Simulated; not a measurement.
An input for a plane-wave PAW code:

```yaml
crystal:
  lattice:
    - [5.3359346474, 0.0, 0.0]
    - [0.0, 6.2935715088, 0.0]
    - [0.0, 0.0, 3.9317367506]
  atoms:
    - { symbol: Co, position: [0.0, 0.0, 0.0], spin: 5.0, spin_axis: [0.0, 0.0, 1.0] }
    - { symbol: Co, position: [0.5, 0.5, 0.5], spin: 5.0, spin_axis: [0.0, 0.0, 1.0] }
    - { symbol: Te, position: [0.2287133638, 0.3612272624, 0.0] }
    - { symbol: Te, position: [0.2712866362, 0.8612272624, 0.5] }
    - { symbol: Te, position: [0.7712866362, 0.6387727376, 0.0] }
    - { symbol: Te, position: [0.7287133638, 0.1387727376, 0.5] }
basis:
  ecutwfc: 420
  ecutrho_ratio: 4
kpoints:
  mp_grid: { grid: [6, 6, 8] }
hamiltonian:
  xc: pbe
scf:
  occupations: { method: gaussian, width: 0.05 }
output:
  forces: true
  stress: true
  eigenvalues: true
  populations: true
magnetization:
  noncollinear: true
  spin_orbit: true
relax:
  f_tol: 0.02
  max_steps: 40
  cell: { stress_tol: 0.2, fix: [volume] }
```

Launched as:
```sh
dft run input.yaml --threads 4 --pin off --max-ram 7168MiB --backend cpu --events-out ev --progress --plain --runs-dir out
```

The chain of runs began from a cell as deposited in COD, expanded in volume.

Output, machine lines left out:

```
Pseudopotentials: kind: paw_fr
Pseudopotential: Co, paw_fr, valence charge 17, recommended cutoff 420 eV (normal), Co.paw#standard-fr
Pseudopotential: Te, paw_fr, valence charge 16, recommended cutoff 420 eV (normal), Te.paw#standard-fr
Crystal: 6 atoms, lattice volume = 132.036 Å³
Basis set: ecut = 420 eV, 2593 PW (Γ), exchange–correlation on 72×90×54 points (8 copies of the dense FFT grid, shifted against one another)
Bands: 118, of which v1, the nominal top of the filled ones, is band 98 counted from 1 (97 counted from 0)
Symmetry: 4 space group operations + 4 with time reversal
Magnetic group: BNS 58.397 (UNI 495), of the structure as read, at distance tolerance 5.1e-5 Å
k-points: 80 of 288 (time reversal used)
Projection manifold: j_resolved (fully-relativistic pseudo-atomic orbitals)
Initial density: superposition of atomic densities (chi_scale 0.1, normalization cell)
Starting moments: Σ|m| = 10 μB on 2 of 6 sites
Initial wavefunctions: pseudopotential atomic-orbital guess
Functional: x = pbe(κ = 0.804, μ = 0.21951), c = pbe(β = 0.06672)
```

```
SCF iter   1: F=—  HF=-38181.937262 eV  |F-HF|=—  |Δ(HF+E_count)|=         —  Δρ=3.78e-1  dr2=2.83e1  dr2_m=4.32e1  |M|=2.09e0 ∫|m|=2.94e0 μB
SCF iter   2: F=—  HF=-38182.654946 eV  |F-HF|=—  |Δ(HF+E_count)|=   7.18e-1  Δρ=2.11e-1  dr2=3.16e0  dr2_m=1.35e1  |M|=2.79e0 ∫|m|=4.18e0 μB
SCF iter   3: F=—  HF=-38183.395128 eV  |F-HF|=—  |Δ(HF+E_count)|=   7.40e-1  Δρ=1.98e-1  dr2=3.60e0  dr2_m=1.19e1  |M|=2.05e0 ∫|m|=3.24e0 μB
SCF iter   4: F=—  HF=-38186.458823 eV  |F-HF|=—  |Δ(HF+E_count)|=    3.06e0  Δρ=1.89e-1  dr2=4.80e1  dr2_m=1.66e-1  |M|=4.75e0 ∫|m|=5.25e0 μB
SCF iter   5: F=—  HF=-38183.708290 eV  |F-HF|=—  |Δ(HF+E_count)|=    2.75e0  Δρ=1.40e-1  dr2=1.34e0  dr2_m=5.93e0  |M|=2.04e0 ∫|m|=3.09e0 μB
SCF iter   6: F=—  HF=-38183.942457 eV  |F-HF|=—  |Δ(HF+E_count)|=   2.34e-1  Δρ=9.95e-2  dr2=3.94e-2  dr2_m=3.00e0  |M|=2.03e0 ∫|m|=3.09e0 μB
SCF iter   7: F=—  HF=-38184.153110 eV  |F-HF|=—  |Δ(HF+E_count)|=   2.11e-1  Δρ=8.16e-2  dr2=3.35e-1  dr2_m=2.02e0  |M|=2.01e0 ∫|m|=2.80e0 μB
SCF iter   8: F=—  HF=-38184.273303 eV  |F-HF|=—  |Δ(HF+E_count)|=   1.20e-1  Δρ=6.38e-2  dr2=1.52e-1  dr2_m=1.23e0  |M|=2.00e0 ∫|m|=2.67e0 μB
SCF iter   9: F=—  HF=-38184.346733 eV  |F-HF|=—  |Δ(HF+E_count)|=   7.34e-2  Δρ=5.03e-2  dr2=5.72e-2  dr2_m=7.67e-1  |M|=1.99e0 ∫|m|=2.57e0 μB
Mixer restart at iter 9: flushing history
...
SCF 1 converged in 22 iterations: F = -38184.509765 eV  dr2 = 5.37e-10
SCF 2 converged in 10 iterations: F = -38184.508103 eV  dr2 = 4.38e-9
SCF 3 converged in 11 iterations: F = -38184.511055 eV  dr2 = 5.20e-10
...
SCF iter   3: F=—  HF=-38184.511059 eV  |F-HF|=—  |Δ(HF+E_count)|=   4.62e-5  Δρ=3.62e-6  dr2=8.47e-9  dr2_m=5.72e-11  |M|=1.22e0 ∫|m|=1.38e0 μB
SCF iter   4: F=—  HF=-38184.511059 eV  |F-HF|=—  |Δ(HF+E_count)|=   1.71e-8  Δρ=3.09e-6  dr2=1.14e-8  dr2_m=2.70e-10  |M|=1.22e0 ∫|m|=1.38e0 μB
SCF iter   5: F=-38184.511059 eV  HF=-38184.511059 eV  |F-HF|=4.07e-10  |Δ(HF+E_count)|=  6.55e-10  Δρ=5.14e-7  dr2=5.67e-10  dr2_m=2.83e-11  |M|=1.22e0 ∫|m|=1.38e0 μB
SCF 4 converged in 5 iterations: F = -38184.511059 eV  dr2 = 5.67e-10
```

```
SCF converged after 5 iterations
Magnetization: |M| = 1.2188 μB,  M = (+0.0000,  0.0000, +1.2188) μB
Absolute magnetization: 1.3849 μB (∫|m|, with the PAW one-centre terms)
  site 0: m = (+0.0000,  0.0000, +0.5829) μB, |m| = 0.5829 μB  (R = 1.07 Å)
  site 1: m = (+0.0000, +0.0000, +0.5829) μB, |m| = 0.5829 μB  (R = 1.07 Å)
  site 2: m = ( 0.0000,  0.0000, +0.0090) μB, |m| = 0.0090 μB  (R = 1.07 Å)
  site 3: m = ( 0.0000,  0.0000, +0.0090) μB, |m| = 0.0090 μB  (R = 1.07 Å)
  site 4: m = (+0.0000,  0.0000, +0.0090) μB, |m| = 0.0090 μB  (R = 1.07 Å)
  site 5: m = (+0.0000,  0.0000, +0.0090) μB, |m| = 0.0090 μB  (R = 1.07 Å)
Free energy (F): -38184.511059 eV
E sigma→0 (E₀):  -38184.508246 eV
Entropy (-TS):   -0.005627 eV (-0.938 meV/atom)
Fermi energy:    13.217656 eV
--- Per-component energies (eV) ---
  E_band       = -1479.197752
  E_kinetic    = 1634.461786
  E_local      = -11769.434537  (includes V_loc(G=0)·N_el)
  E_nonlocal   = -319.992661
  E_hartree    = 6157.777721
  E_xc         = -816.312467
  E_vxc        = -828.486377  (∫ρ·V_xc dr)
  E_paw        = -21699.996161  (= ΣΔE_a)
  E_vpaw       = -2511.301973  (= ΣTr[D̂ρ^β])
  E_aug_tail   = -0.000614  (compensation charges beyond the density's cutoff)
  E_ewald      = -11371.008501
  E_smearing   = -0.005627  (= −TS)
--- Forces (eV/Å), atoms counted from 1 ---
  atom   1  Co     0.00000000     0.00000000     0.00000000
  atom   2  Co     0.00000000     0.00000000     0.00000000
  atom   3  Te    -0.00111159     0.00248408     0.00000000
  atom   4  Te     0.00111159     0.00248408     0.00000000
  atom   5  Te     0.00111159    -0.00248408     0.00000000
  atom   6  Te    -0.00111159    -0.00248408     0.00000000
--- Stress (GPa, compression-positive) ---
        0.479623       0.000000       0.000000
        0.000000       0.488664       0.000000
        0.000000       0.000000       0.477032
  P = ⅓ Tr σ = 0.4818 GPa (4.818 kbar)
--- Relaxed structure (3 steps of the walk, 2 accepted, 1 SCFs on fresh bases) ---
  F+E_penalty+E_count = -38184.51105902 eV   max|allowed force component| = 2.484e-3 eV/Å   (the final SCF, on the basis selected at the relaxed cell)
  cell:  # Å, volume = 132.0359 Å³
    - [5.34247, 0.00000, 0.00000]
    - [0.00000, 6.31083, 0.00000]
    - [0.00000, 0.00000, 3.91618]
  atoms:
    - { symbol: Co, position: [0.00000, 0.00000, 0.0] }
    - { symbol: Co, position: [0.50000, 0.50000, 0.5] }
    - { symbol: Te, position: [0.22772, 0.36124, 0.00000] }
    - { symbol: Te, position: [0.27228, 0.86124, 0.5] }
    - { symbol: Te, position: [0.77228, 0.63876, 0.00000] }
    - { symbol: Te, position: [0.72772, 0.13876, 0.5] }
--- Löwdin populations: 6 sites ---
  site symbol       q [e]
     0     Co     16.7052
     1     Co     16.7052
     2     Te     15.9800
     3     Te     15.9800
     4     Te     15.9800
     5     Te     15.9800
```

In short (PBE+SOC): energy lowered by 0.2 meV/atom, pressure 0.5 GPa, gap on the mesh zero (metallic), site spin moments Co 0.55 μB.

It ran for 13 min on 4 threads of Arm Neoverse V2 (shared host), peak memory 2.7 GiB.

Site moments are of spin, integrated over Gaussian weights of 0.5 Å, which gives about a tenth less on f atoms than spheres do. No antiparallel order was tried.
